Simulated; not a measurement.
Runs of the program on SnSe2. It takes space group P-3m1 (No. 164, trigonal). The conventional cell has a = 3.811 Å, b = 3.811 Å, c = 6.136 Å, α = 90.00°, β = 90.00°, γ = 120.00°. Around Sn (site symmetry -3m) lie 6 Se at 2.68 Å. Se (site symmetry 3m) is surrounded by 3 Sn at 2.68 Å.

| task | level | potentials or basis | cell | k mesh | cutoff (eV) | points for each segment of the path | mesh quality | gap on the mesh (eV) | pressure (GPa) | relaxed volume (Å³/atom) | largest force (eV/Å) |
| --- | --- | --- | --- | --- | --- | --- | --- | --- | --- | --- | --- |
| relaxation of cell and atoms | PBEsol+D3(BJ) | built-in PAW | relaxed | 8 × 8 × 5 | 420 | - | not flagged | - | 0.0 | 23.91 | - |
| band structure | HSE03 | built-in PAW | as given | 4 × 4 × 3 | 420 | 4 | coarse | 1.31 | - | - | 0.31 |
| band structure | PBEsol0 | built-in PAW | as given | 4 × 4 × 3 | 420 | 4 | coarse | 2.09 | - | - | 0.12 |
| relaxation of cell and atoms | revPBE0 | built-in PAW | relaxed | 4 × 4 × 3 | 420 | - | coarse | 2.38 | 0.0 | 37.40 | - |
| band structure | RPBE | built-in PAW | as given | 8 × 8 × 5 | 420 | 14 | not flagged | 0.89 | 7.4 | - | 0.83 |
| band structure | PBE | built-in PAW large core | as given | 8 × 8 × 5 | 420 | 14 | not flagged | 0.81 | 5.6 | - | 0.79 |
| relaxation of cell and atoms | HSE06 | built-in PAW | relaxed | 6 × 6 × 4 | 420 | - | not flagged | (c) | - | 28.95 | 0.01 |
| band structure | PBEsol | built-in PAW | as given | 8 × 8 × 5 | 420 | 14 | not flagged | 0.74 | 2.5 | - | 0.60 |
| band structure | HF | built-in PAW | as given | 4 × 4 × 3 | 420 | 4 | coarse | 7.01 | - | - | 0.24 |
| band structure | PBE0 | built-in PAW | as given | 6 × 6 × 4 | 420 | 4 | not flagged | (b) | - | - | 0.31 |
| band structure | PBE | built-in PAW earlier set | as given | 8 × 8 × 5 | 640 | 14 | not flagged | 0.81 | (a) | - | 0.79 |

Alike in all rows: no spin polarisation; smearing fermi-dirac 0.05 eV.

Fill in the values left out.

(a) 5.5; (b) 2.20; (c) 1.45.

Caveats: some runs use coarse meshes; spin-orbit coupling is left out, which moves the levels of the heavy elements (some runs); the PAW data sets come from PBE, with cores solved anew for the run's functional, which leaves a small shift of forces and pressure (some runs); this functional lacks dispersion, which binds the layers, so the pressure and a relaxed spacing across them are unreliable (some runs); the k mesh misses the band edges, so the gap on the mesh is wider than the one along the path (some runs); the plane-wave basis is chosen anew once the cell has moved, so the energies of steps on either side of that aren't comparable (some runs); the potentials were made for another functional, which shifts forces and pressure (some runs); the volume moved by over 15 % (some runs).

A k mesh can miss the band edges, and the runs leave out spin-orbit coupling on Se, Sn.

Not every run made on this cell is shown here.

Run times: 11 timed runs behind this (inputs of 3 atoms) took 2.2 s to 9.4 min of wall time each (median 74 s), on 2 threads of various AMD EPYC, Arm Neoverse and Intel Xeon processors, plus one NVIDIA H100 GPU for 2 of the runs. For example: PBEsol band structure, 5.5 s on 2 threads; RPBE band structure, 11 s on 2 threads; PBE0 band structure, 74 s on one NVIDIA H100 GPU, with 2 threads; HSE06 cell relaxation, 3.8 min on one NVIDIA H100 GPU, with 2 threads; HSE03 band structure, 8 min on 2 threads; PBEsol0 band structure, 9.4 min on 2 threads. Launch command of the longest: `dft run input.yaml --threads 2 --pin off --max-ram 5632MiB --backend cpu --events-out ev --progress --plain --runs-dir out`. Each time covers all that its run computed. The hosts were shared, so the times are rough. The program was a development build.
